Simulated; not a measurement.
# CaNi3 (R-3m): notebook

The runs below take CaNi3 through relaxation of cell and atoms, with BLYP+D3(BJ), PBE+D4.

Program: an electronic-structure code. These are calculated values, not measurements. Logs are shortened: lines on timing, memory, paths and dates and some standing lists are left out, and cuts for length are marked.

### 1 Starting point

Symmetry: R-3m, No. 166, trigonal system. Conventional cell: a = 4.977 Å, b = 4.977 Å, c = 23.991 Å, α = 90.00°, β = 90.00°, γ = 120.00°. Ni (site symmetry -3m) has 6 Ni at 2.50 Å as nearest neighbours. Ni (site symmetry 3m) is surrounded by 6 Ni at 2.41 to 2.43 Å. Around Ni (site symmetry m) lie 7 Ni at 2.41 to 2.50 Å. Ca (site symmetry -3m) has 18 Ni at 2.87 to 3.16 Å as nearest neighbours. Ca (site symmetry 3m) is surrounded by 12 Ni at 2.87 to 3.05 Å and 3 Ca at 3.14 Å.

The cell is a database's computed one.

### 2 Relaxation of cell and atoms, BLYP+D3(BJ), collinear spin, ferromagnetic start

The input, input.yaml:

```yaml
crystal:
  lattice:
    - [2.4885700697, 1.4367765996, 7.997061]
    - [-2.4885700697, 1.4367765996, 7.997061]
    - [0.0, -2.8735531992, 7.997061]
  atoms:
    - { symbol: Ni, position: [0.5, 0.5, 0.5], spin: 1.0 }
    - { symbol: Ni, position: [0.33253333, 0.33253333, 0.33253333], spin: 1.0 }
    - { symbol: Ni, position: [0.66746667, 0.66746667, 0.66746667], spin: 1.0 }
    - { symbol: Ni, position: [0.5801995, 0.082655, 0.5801995], spin: 1.0 }
    - { symbol: Ni, position: [0.5801995, 0.5801995, 0.082655], spin: 1.0 }
    - { symbol: Ni, position: [0.082655, 0.5801995, 0.5801995], spin: 1.0 }
    - { symbol: Ni, position: [0.4198005, 0.917345, 0.4198005], spin: 1.0 }
    - { symbol: Ni, position: [0.4198005, 0.4198005, 0.917345], spin: 1.0 }
    - { symbol: Ni, position: [0.917345, 0.4198005, 0.4198005], spin: 1.0 }
    - { symbol: Ca, position: [0.0, 0.0, 0.0] }
    - { symbol: Ca, position: [0.14030533, 0.14030533, 0.14030533] }
    - { symbol: Ca, position: [0.85969467, 0.85969467, 0.85969467] }
hamiltonian:
  xc: blyp
  pseudopotentials: { kind: paw }
  dispersion: d3bj
magnetization:
  spin_polarized: true
kpoints:
  mp_grid: { grid: [6, 6, 6] }
scf:
  occupations: { method: fermi_dirac, width: 0.05 }
output:
  forces: true
  stress: true
relax:
  f_tol: 0.01
  max_steps: 40
  cell: { stress_tol: 0.05 }
```

Potentials or basis: built-in PAW.

On the command line:

```
dft run input.yaml --threads 4 --pin off --max-ram 11264MiB --backend cpu --events-out ev --progress --plain --runs-dir out
```

Standard output:

```text
Warning: RAYON_NUM_THREADS=4 ignored (pool sized by the plan → 4); use --threads N
basis.fft_grid_basis auto: the FFT boxes are laid along the combinations [[1, 0, -1], [0, 1, -1], [0, 0, 1]] of the cell's own vectors, 4.977, 4.977 and 8.498 Å long. The dense box has 36×36×60 points. Along the cell's own vectors, as sized, it would have 60×60×60, 2.78 times as many. Of the 12 symmetry operations that the crystal satisfies within crystal.symmetry.tolerance (time reversal apart; of a slab, those that keep its plane) the dense box along the cell's own vectors carries 12, and the one as laid loses 8 of those. basis.fft_grid_basis: typed keeps the cell's own vectors: state it where this run's energies or levels are differenced outside the engine with another run's, or held beside a run that keeps those vectors.
Engine: dft, x86_64-unknown-linux-gnu
Pseudopotentials: kind: paw
Pseudopotential: Ni, paw, valence charge 18, recommended cutoff 420 eV (normal), Ni.paw
Pseudopotential: Ca, paw, valence charge 10, recommended cutoff 420 eV (normal), Ca.paw
Functional definition: BLYP
  parameter beta = 0.0042
  parameter a = 0.04918
  parameter b = 0.132
  parameter c = 0.2533
  parameter d = 0.349
  exchange = b88_x(beta = beta)
  correlation = lyp_c(a = a, b = b, c = c, d = d)
Crystal: 12 atoms, lattice volume = 171.562 Å³
Basis set: ecut = 420 eV, 3333 PW (Γ), FFT grids on a1−a3, a2−a3, a3, exchange–correlation on 72×72×120 points (8 copies of the dense FFT grid, shifted against one another)
Bands: 121, of which v1, the nominal top of the filled ones, is band 96 counted from 1 (95 counted from 0)
Symmetry: 12 space group operations
Space group: R-3m (ITA 166), of the structure as read, at distance tolerance 5.6e-5 Å
Magnetic group: BNS 166.97 (UNI 1327), of the structure as read, at distance tolerance 5.6e-5 Å
k-points: 32 of 216
Non-local potential: Ni, projectors of the file, l = 0: 3, l = 1: 2, l = 2: 3, l = 3: 1
Non-local potential: Ca, projectors of the file, l = 0: 3, l = 1: 2, l = 2: 2
PAW form: soft (Blöchl's): semilocal exchange-correlation on the pseudo side does not see the compensation charge
PAW frozen core: Ni, regenerated for the run's functional, and the local potential with it (the file was generated under x = pbe(κ = 0.804, μ = 0.2195149727645171), c = pbe(β = 0.06672455060314922))
PAW frozen core: Ca, regenerated for the run's functional, and the local potential with it (the file was generated under x = pbe(κ = 0.804, μ = 0.2195149727645171), c = pbe(β = 0.06672455060314922))
PAW one-centre angular grid: Ni, 590 points (default); XC on 64 Gauss nodes
PAW one-centre angular grid: Ca, 110 points (default); XC on 64 Gauss nodes
Initial density: superposition of atomic densities (chi_scale 0.1, normalization cell, long waves kept (reshape's long-wave potential 0.14 eV rms))
Starting moments: Σ|m| = 9 μB on 9 of 12 sites
Initial wavefunctions: pseudopotential atomic-orbital guess
Functional: x = b88, c = lyp
SCF iter   1: F=—  HF=-58120.748524 eV  |F-HF|=—  |Δ(HF+E_count)|=         —  Δρ=9.53e-2 (↑8.73e-2 ↓9.53e-2)  dr2=6.73e1  dr2_m=2.32e-1  M=7.131 μB ∫|m|=8.935 μB  β_m=0.30  ethr=3.10e-3  ⟨swp⟩=7.0  Hψ=33597  notcnv=0  defer=155
Mixer restart at iter 1: flushing history
preconditioner: auto → Kerker (q_TF=auto, 2.780 Å⁻¹)  [metal: Δε(μ)=0.002 eV  Ē_g=8.416 eV  σ=0.050 eV  W_gap=0.01  n_scr=60 (ndim 8)  ℏωp=30.3 eV  f_vac=0.000  D(μ)=17.37/eV (n_scr^D=232)]
spin=Collinear: Kerker preconditioning applied to the charge; magnetization (m = ρ↑ − ρ↓) channel mixes plain (no charge-response kernel on spin).
SCF iter   2: F=—  HF=-58106.443644 eV  |F-HF|=—  |Δ(HF+E_count)|=    1.43e1  Δρ=3.36e-2 (↑1.83e-2 ↓3.36e-2)  dr2=6.88e0  dr2_m=3.74e-1  M=5.878 μB ∫|m|=7.886 μB  β_m=0.29  ethr=3.10e-3  ⟨swp⟩=3.0  Hψ=15779  notcnv=0  defer=656
SCF iter   3: F=—  HF=-58109.308504 eV  |F-HF|=—  |Δ(HF+E_count)|=    2.86e0  Δρ=2.87e-2 (↑1.32e-2 ↓2.87e-2)  dr2=4.04e0  dr2_m=4.02e-1  M=5.503 μB ∫|m|=7.451 μB  β_m=0.56  ethr=3.10e-3  ⟨swp⟩=2.0  Hψ=9654  notcnv=0  defer=725
SCF iter   4: F=—  HF=-58115.832190 eV  |F-HF|=—  |Δ(HF+E_count)|=    6.52e0  Δρ=4.44e-2 (↑1.09e-2 ↓4.44e-2)  dr2=3.73e0  dr2_m=5.26e-1  M=4.156 μB ∫|m|=5.815 μB  β_m=0.25  ethr=2.11e-3  ⟨swp⟩=2.4  Hψ=11119  notcnv=0  defer=725
SCF iter   5: F=—  HF=-58116.628637 eV  |F-HF|=—  |Δ(HF+E_count)|=   7.96e-1  Δρ=1.51e-2 (↑1.32e-2 ↓1.51e-2)  dr2=4.92e-1  dr2_m=2.63e-1  M=3.937 μB ∫|m|=5.422 μB  β_m=0.57  ethr=1.94e-3  ⟨swp⟩=2.0  Hψ=12335  notcnv=0  defer=794
SCF iter   6: F=—  HF=-58117.395711 eV  |F-HF|=—  |Δ(HF+E_count)|=   7.67e-1  Δρ=1.60e-2 (↑1.60e-2 ↓9.95e-3)  dr2=5.91e-1  dr2_m=6.89e-2  M=2.709 μB ∫|m|=3.750 μB  β_m=0.63  ethr=2.56e-4  ⟨swp⟩=3.0  Hψ=14862  notcnv=0  defer=794
SCF iter   7: F=—  HF=-58117.441103 eV  |F-HF|=—  |Δ(HF+E_count)|=         —  Δρ=1.27e-2 (↑1.27e-2 ↓8.92e-3)  dr2=8.47e-2  dr2_m=1.63e-1  M=2.381 μB ∫|m|=3.274 μB  β_m=0.63  ethr=2.56e-4  ⟨swp⟩=2.2  Hψ=15875  notcnv=0  defer=818
Mixer restart at iter 7: flushing history
SCF iter   8: F=—  HF=-58117.438551 eV  |F-HF|=—  |Δ(HF+E_count)|=   2.55e-3  Δρ=9.05e-3 (↑6.21e-3 ↓9.05e-3)  dr2=1.06e-1  dr2_m=5.92e-2  M=2.272 μB ∫|m|=3.079 μB  β_m=0.77  ethr=4.41e-5  ⟨swp⟩=2.0  Hψ=14196  notcnv=0  defer=818
SCF iter   9: F=—  HF=-58117.470415 eV  |F-HF|=—  |Δ(HF+E_count)|=   3.19e-2  Δρ=8.99e-3 (↑8.64e-3 ↓8.99e-3)  dr2=3.23e-1  dr2_m=1.16e-2  M=2.252 μB ∫|m|=3.001 μB  β_m=0.64  ethr=4.41e-5  ⟨swp⟩=2.2  Hψ=15024  notcnv=0  defer=819
SCF iter  10: F=—  HF=-58117.420779 eV  |F-HF|=—  |Δ(HF+E_count)|=   4.96e-2  Δρ=1.06e-3 (↑1.06e-3 ↓3.68e-4)  dr2=1.94e-3  dr2_m=4.25e-4  M=2.174 μB ∫|m|=2.860 μB  β_m=0.66  ethr=4.41e-5  ⟨swp⟩=2.0  Hψ=14900  notcnv=0  defer=843
[... 95 lines left out ...]
SCF iter   6: F=—  HF=-58117.510425 eV  |F-HF|=—  |Δ(HF+E_count)|=   3.18e-7  Δρ=7.29e-6 (↑7.15e-6 ↓7.29e-6)  dr2=2.88e-7  dr2_m=1.57e-10  M=1.993 μB ∫|m|=2.595 μB  β_m=0.71  ethr=8.01e-11  ⟨swp⟩=2.1  Hψ=12024  notcnv=0
SCF iter   7: F=—  HF=-58117.510426 eV  |F-HF|=—  |Δ(HF+E_count)|=   8.25e-8  Δρ=5.30e-6 (↑5.30e-6 ↓5.15e-6)  dr2=1.66e-7  dr2_m=1.17e-10  M=1.993 μB ∫|m|=2.595 μB  β_m=0.78  ethr=8.01e-11  ⟨swp⟩=2.0  Hψ=10291  notcnv=0
SCF iter   8: F=—  HF=-58117.510426 eV  |F-HF|=—  |Δ(HF+E_count)|=   3.14e-7  Δρ=5.53e-7 (↑5.53e-7 ↓4.91e-7)  dr2=1.62e-9  dr2_m=3.46e-11  M=1.993 μB ∫|m|=2.595 μB  β_m=0.83  ethr=8.01e-11  ⟨swp⟩=2.1  Hψ=12804  notcnv=0
SCF iter   9: F=—  HF=-58117.510426 eV  |F-HF|=—  |Δ(HF+E_count)|=   1.29e-9  Δρ=3.83e-7 (↑3.54e-7 ↓3.83e-7)  dr2=6.44e-10  dr2_m=3.90e-11  M=1.993 μB ∫|m|=2.595 μB  β_m=0.92  ethr=1.00e-12  ⟨swp⟩=2.0  Hψ=11653  notcnv=0
SCF iter  10: F=—  HF=-58117.510426 eV  |F-HF|=—  |Δ(HF+E_count)|=  3.06e-10  Δρ=4.34e-7 (↑3.15e-7 ↓4.34e-7)  dr2=6.66e-10  dr2_m=1.22e-11  M=1.993 μB ∫|m|=2.595 μB  β_m=0.72  ethr=1.00e-12  ⟨swp⟩=2.0  Hψ=10821  notcnv=0
SCF iter  11: F=—  HF=-58117.510426 eV  |F-HF|=—  |Δ(HF+E_count)|=  1.02e-10  Δρ=1.80e-7 (↑1.29e-7 ↓1.80e-7)  dr2=1.32e-10  dr2_m=6.39e-12  M=1.993 μB ∫|m|=2.595 μB  β_m=0.86  ethr=1.00e-12  ⟨swp⟩=2.0  Hψ=10952  notcnv=0
SCF iter  12: F=—  HF=-58117.510426 eV  |F-HF|=—  |Δ(HF+E_count)|=  8.00e-11  Δρ=6.22e-8 (↑4.94e-8 ↓6.22e-8)  dr2=2.26e-11  dr2_m=4.03e-13  M=1.993 μB ∫|m|=2.595 μB  β_m=0.89  ethr=1.00e-12  ⟨swp⟩=2.0  Hψ=10111  notcnv=0
SCF iter  13: F=—  HF=-58117.510426 eV  |F-HF|=—  |Δ(HF+E_count)|=  7.28e-11  Δρ=2.08e-7 (↑1.21e-7 ↓2.08e-7)  dr2=1.90e-10  dr2_m=3.25e-12  M=1.993 μB ∫|m|=2.595 μB  β_m=0.75  ethr=1.00e-12  ⟨swp⟩=1.0  Hψ=7744  notcnv=0
SCF iter  14: F=-58117.510426 eV  HF=-58117.510426 eV  |F-HF|=0.00e0  |Δ(HF+E_count)|=  2.91e-11  Δρ=9.36e-8 (↑5.47e-8 ↓9.36e-8)  dr2=3.78e-11  dr2_m=7.42e-13  M=1.993 μB ∫|m|=2.595 μB  ethr=1.00e-12  ⟨swp⟩=2.0  Hψ=21841  notcnv=0
SCF 6 converged in 14 iterations: F = -58117.510426 eV  dr2 = 3.78e-11
relax step   6: F+E_penalty+E_count = -58117.51042589 eV  Δ(F+E_penalty+E_count) = +1.497e-3 eV  max|allowed force component| = 3.817e-3 eV/Å  Δτ_max = 0.0000 Å  P = -0.018 GPa  Ω = 165.457 Å³  stress off target by 3.43e-2 GPa  SCF on the basis re-selected at this cell (its energy is not comparable with the rows above)  (14 SCF iters)
basis re-selected at this cell: Δ(F+E_penalty+E_count) = +1.497e-3 eV, ΔP = -0.004 GPa vs the last step (what re-selecting the basis moved, of the pressure what is left beyond the Pulay correction that the steps carried, after the strain that the cell walked since its last selection, with what the two solves' SCF thresholds leave and, on support functions, any second-order correction that the steps lacked; it is no measure of the basis error at this ecutwfc). This SCF's stress stands 3.43e-2 GPa from its target on what of the cell is left free (relax.cell.stress_tol is 5.00e-2 GPa) and its largest allowed force component is 3.82e-3 eV/Å (relax.f_tol is 1.00e-2 eV/Å): within both
SCF converged after 14 iterations
Magnetization: 1.9928 μB (96.9964 up, 95.0036 down)
Absolute magnetization: 2.5976 μB (∫|ρ↑−ρ↓|, with the PAW one-centre terms)
Spin contamination: 0.0375 ħ² per cell (⟨S²⟩ above its minimum at these occupations)
Per-site moments (μB) at R_I (Å): [(0.1494971474486744, 1.0212014567811571), (0.30173770290217217, 0.9881983289449181), (0.30173770290217194, 0.9881983289449161), (0.2540751459206265, 0.9881983289449161), (0.2540751459206265, 0.9881983289449163), (0.2540751459206263, 0.9881983289449161), (0.2540751459206263, 0.9881983289449181), (0.2540751459206269, 0.9881983289449192), (0.25407514592062685, 0.9881983289449181), (-0.017082856799351228, 1.1662347439610894), (-0.02284978177334643, 1.1640458911671938), (-0.022849781773346064, 1.164045891167194)]
Free energy (F): -58117.510426 eV
Harris-Foulkes:  -58117.510426 eV  (|F-HF|=0.00e0)
Internal energy: -58117.428979 eV  (E = F + TS)
E sigma→0 (E₀):  -58117.469702 eV
Entropy (-TS):   -0.081447 eV (-6.787 meV/atom)
Fermi energy:    15.133853 eV
--- Per-component energies (eV) ---
  E_band       = -3167.317671
  E_kinetic    = 3416.044386
  E_local      = -40002.245385  (includes V_loc(G=0)·N_el)
  E_nonlocal   = 5883.383167
  E_hartree    = 16978.393978
  E_xc         = -1164.125137
  E_vxc        = -1480.973307  (∫ρ·V_xc dr)
  E_paw        = -17379.446197  (= ΣΔE_a)
  E_vpaw       = -4940.318335  (= ΣTr[D̂ρ^β])
  E_aug_tail   = 0.004109  (compensation charges beyond the density's cutoff)
  E_ewald      = -25837.314204
  E_disp       = -12.211534  (pairwise vdW)
  E_core_change = 0.087840  (= ΣΔE_core)
  E_smearing   = -0.081447  (= −TS)
  E_closure    = -0.000000  (closes the sum)
  Σ components = -58117.510426   (vs F -58117.510426, Δ=0.00e0)
--- Forces (eV/Å), atoms counted from 1 ---
  atom   1  Ni    -0.00000000     0.00000000    -0.00000000
  atom   2  Ni     0.00000000    -0.00000000     0.00130912
  atom   3  Ni    -0.00000000     0.00000000    -0.00130912
  atom   4  Ni     0.00203128    -0.00117276    -0.00089205
  atom   5  Ni     0.00000000     0.00234552    -0.00089205
  atom   6  Ni    -0.00203128    -0.00117276    -0.00089205
  atom   7  Ni    -0.00203128     0.00117276     0.00089205
  atom   8  Ni    -0.00000000    -0.00234552     0.00089205
  atom   9  Ni     0.00203128     0.00117276     0.00089205
  atom  10  Ca    -0.00000000    -0.00000000     0.00000000
  atom  11  Ca    -0.00000000    -0.00000000     0.00381666
  atom  12  Ca     0.00000000     0.00000000    -0.00381666
  max |Σ_I F_I| component: 8.67e-18 eV/Å
--- Stress (GPa, compression-positive) ---
       -0.010529      -0.000000       0.000000
       -0.000000      -0.010529       0.000000
        0.000000      -0.000000      -0.034346
  P = ⅓ Tr σ = -0.0185 GPa (-0.185 kbar)
--- Relaxed structure (5 steps of the walk, 5 accepted, 1 SCFs on fresh bases) ---
  F+E_penalty+E_count = -58117.51042589 eV   max|allowed force component| = 3.817e-3 eV/Å   (the final SCF, on the basis selected at the relaxed cell)
  cell:  # Å, volume = 165.4575 Å³
    - [2.4484121960533485, 1.4135914404785639, 7.9675837608215945]
    - [-2.4484121960533485, 1.4135914404785639, 7.9675837608215945]
    - [2.252263950372151e-33, -2.8271828809571278, 7.9675837608215945]
  atoms:
    - { symbol: Ni, position: [0.4999999999999999, 0.4999999999999999, 0.4999999999999999] }
    - { symbol: Ni, position: [0.33261003444948467, 0.33261003444948467, 0.33261003444948467] }
    - { symbol: Ni, position: [0.6673899655505156, 0.6673899655505156, 0.6673899655505156] }
    - { symbol: Ni, position: [0.5816766653653085, 0.08158797031394222, 0.5816766653653085] }
    - { symbol: Ni, position: [0.5816766653653085, 0.5816766653653085, 0.08158797031394227] }
    - { symbol: Ni, position: [0.08158797031394222, 0.5816766653653085, 0.5816766653653085] }
    - { symbol: Ni, position: [0.4183233346346915, 0.9184120296860577, 0.41832333463469157] }
    - { symbol: Ni, position: [0.4183233346346914, 0.4183233346346914, 0.9184120296860576] }
    - { symbol: Ni, position: [0.9184120296860577, 0.4183233346346915, 0.41832333463469157] }
    - { symbol: Ca, position: [-1.3467387734381223e-20, -4.0696934776800245e-20, -2.944030920281845e-20] }
    - { symbol: Ca, position: [0.14034557402961267, 0.14034557402961267, 0.14034557402961267] }
    - { symbol: Ca, position: [0.8596544259703871, 0.8596544259703871, 0.8596544259703871] }
```

Wall time 4.5 min (4 threads of Intel Xeon at 2.50GHz (Skylake/Cascade Lake), shared host); peak memory 1.5 GiB.

What came out:

```yaml
Free_energy: -58117.5104 eV
Relaxed_volume: 13.79 Å³/atom
Relaxed_cell: a = 8.454 Å, b = 8.454 Å, c = 8.454 Å, α = 33.67°, β = 33.67°, γ = 33.67°
Space_group_after_relaxing_to_0.05_Å: R-3m (No. 166)
Energy_gained_by_relaxing: 7.6 meV/atom
Ionic_steps: 6
Pressure_after_relaxing: 0.0 GPa
Largest_force_after_relaxing: 0.004 eV/Å
Net_moment: 1.99 μB per cell
Absolute_moment: 2.60 μB per cell
Site_moments: Ni +0.15, +0.30, +0.25; Ca -0.02 μB
```

Forces on the atoms (eV/Å):
```
Ni   0.000  0.000  0.000
Ni   0.000  0.000  0.001
Ni   0.000  0.000 -0.001
Ni   0.002 -0.001 -0.001
Ni   0.000  0.002 -0.001
Ni  -0.002 -0.001 -0.001
Ni  -0.002  0.001  0.001
Ni   0.000 -0.002  0.001
Ni   0.002  0.001  0.001
Ca   0.000  0.000  0.000
Ca   0.000  0.000  0.004
Ca   0.000  0.000 -0.004
```

Step by step:
```csv
step,energy change (eV),largest force (eV/Å),volume (Å³)
1,0.0000,0.1111,171.56
2,-0.0850,0.0962,166.72
3,-0.0901,0.1164,165.11
4,-0.0912,0.0205,165.64
5,-0.0924,0.0038,165.46
6,-0.0909,0.0038,165.46
```

Final structure:
```xyz
12
Lattice="2.4484 1.4136 7.9676 -2.4484 1.4136 7.9676 0.0000 -2.8272 7.9676" Properties=species:S:1:pos:R:3 pbc="T T T"
Ni    0.0000    0.0000   11.9514
Ni    0.0000    0.0000    7.9503
Ni    0.0000    0.0000   15.9525
Ni    1.2244   -0.7069    9.9192
Ni    0.0000    1.4138    9.9192
Ni   -1.2244   -0.7069    9.9192
Ni   -1.2244    0.7069   13.9836
Ni    0.0000   -1.4138   13.9836
Ni    1.2244    0.7069   13.9836
Ca    0.0000    0.0000    0.0000
Ca    0.0000    0.0000    3.3546
Ca    0.0000    0.0000   20.5481
```

Caveat: the plane-wave basis is chosen anew once the cell has moved, so the energies of steps on either side of that aren't comparable; the PAW data sets come from PBE, with cores solved anew for the run's functional, which leaves a small shift of forces and pressure.

(Part 1 of 2 ends here.)
